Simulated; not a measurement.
Geometry optimisation: input, command and trajectory.

```yaml
crystal:
  lattice:
    - [4.1192037568, 0.0, 0.0]
    - [0.0, 5.2182661132, 0.0]
    - [0.0, 0.0, 4.5312198364]
  atoms:
    - { symbol: Cu, position: [0.5, 0.0, 0.3059878229] }
    - { symbol: Cu, position: [0.0, 0.5, 0.6940121771] }
    - { symbol: Cu, position: [0.0, 0.2486595433, 0.1579052117] }
    - { symbol: Cu, position: [0.0, 0.7513404567, 0.1579052117] }
    - { symbol: Cu, position: [0.5, 0.7486595433, 0.8420947883] }
    - { symbol: Cu, position: [0.5, 0.2513404567, 0.8420947883] }
    - { symbol: Sn, position: [0.0, 0.0, 0.6589342695] }
    - { symbol: Sn, position: [0.5, 0.5, 0.3410657305] }
basis:
  ecutwfc: 420
kpoints:
  mp_grid: { grid: [8, 8, 8] }
hamiltonian:
  xc: pbesol
scf:
  occupations: { method: gaussian, width: 0.1 }
output:
  forces: true
  stress: true
  eigenvalues: true
relax:
  adjacent_minimum: "off"
  f_tol: 0.01
  max_steps: 30
  cell: { stress_tol: 0.1, fix: [volume] }
```

```bash
dft run input.yaml --threads 2 --pin off --max-ram 5120MiB --backend cpu --events-out ev --progress --plain --runs-dir out
```

Level of theory: DFT PBEsol, scalar-relativistic, plane waves, PAW.

The volume is held at 0.88 times that of the relaxed cell.

Of 5 frames 4 are shown, positions in Å and forces in eV/Å; the SCF threshold varies from step to step. Steps run on the plane waves of an earlier cell, with a Pulay correction in the pressure. The basis is chosen afresh for the last frame, the zero of the energies, and at times for earlier ones too; energy and pressure step there, also at an unchanged geometry.

```xyz
8
Lattice="4.1192 0.0000 0.0000 0.0000 5.2183 0.0000 0.0000 0.0000 4.5312" Properties=species:S:1:pos:R:3:forces:R:3 pbc="T T T" step=1 free_energy_over_end_meV_per_atom=0.09 pressure_GPa=22.74
Cu    2.0596    0.0000    1.3865    0.0000    0.0000    0.0393
Cu    0.0000    2.6091    3.1447    0.0000    0.0000   -0.0393
Cu    0.0000    1.2976    0.7155    0.0000    0.0054    0.0286
Cu    0.0000    3.9207    0.7155    0.0000   -0.0054    0.0286
Cu    2.0596    3.9067    3.8157    0.0000    0.0054   -0.0286
Cu    2.0596    1.3116    3.8157    0.0000   -0.0054   -0.0286
Sn    0.0000    0.0000    2.9858    0.0000    0.0000   -0.0220
Sn    2.0596    2.6091    1.5454    0.0000    0.0000    0.0220
8
Lattice="4.1219 0.0000 0.0000 0.0000 5.2170 0.0000 0.0000 0.0000 4.5293" Properties=species:S:1:pos:R:3:forces:R:3 pbc="T T T" step=2 free_energy_over_end_meV_per_atom=0.05 pressure_GPa=22.72
Cu    2.0609    0.0000    1.3877    0.0000    0.0000    0.0250
Cu    0.0000    2.6085    3.1416    0.0000    0.0000   -0.0250
Cu    0.0000    1.2976    0.7161    0.0000    0.0078    0.0143
Cu    0.0000    3.9195    0.7161    0.0000   -0.0078    0.0143
Cu    2.0609    3.9061    3.8132    0.0000    0.0078   -0.0143
Cu    2.0609    1.3110    3.8132    0.0000   -0.0078   -0.0143
Sn    0.0000    0.0000    2.9840    0.0000    0.0000    0.0012
Sn    2.0609    2.6085    1.5454    0.0000    0.0000   -0.0012
8
Lattice="4.1279 0.0000 0.0000 0.0000 5.2146 0.0000 0.0000 0.0000 4.5248" Properties=species:S:1:pos:R:3:forces:R:3 pbc="T T T" step=3 free_energy_over_end_meV_per_atom=0.01 pressure_GPa=22.68
Cu    2.0640    0.0000    1.3907    0.0000    0.0000    0.0028
Cu    0.0000    2.6073    3.1341    0.0000    0.0000   -0.0028
Cu    0.0000    1.2984    0.7172    0.0000    0.0024   -0.0016
Cu    0.0000    3.9161    0.7172    0.0000   -0.0024   -0.0016
Cu    2.0640    3.9057    3.8076    0.0000    0.0024    0.0016
Cu    2.0640    1.3088    3.8076    0.0000   -0.0024    0.0016
Sn    0.0000    0.0000    2.9824    0.0000    0.0000    0.0127
Sn    2.0640    2.6073    1.5424    0.0000    0.0000   -0.0127
8
Lattice="4.1287 0.0000 0.0000 0.0000 5.2155 0.0000 0.0000 0.0000 4.5232" Properties=species:S:1:pos:R:3:forces:R:3 pbc="T T T" step=5 free_energy_over_end_meV_per_atom=0.00 pressure_GPa=22.68
Cu    2.0644    0.0000    1.3915    0.0000    0.0000   -0.0007
Cu    0.0000    2.6077    3.1317    0.0000    0.0000    0.0007
Cu    0.0000    1.2989    0.7174    0.0000    0.0003    0.0004
Cu    0.0000    3.9165    0.7174    0.0000   -0.0003    0.0004
Cu    2.0644    3.9067    3.8058    0.0000    0.0003   -0.0004
Cu    2.0644    1.3088    3.8058    0.0000   -0.0003   -0.0004
Sn    0.0000    0.0000    2.9830    0.0000    0.0000   -0.0002
Sn    2.0644    2.6077    1.5402    0.0000    0.0000    0.0002
```

It took 71 s on 2 threads of AMD EPYC 9R45 96-Core Processor (Zen 5), with other jobs on the host, peak memory 1 GiB.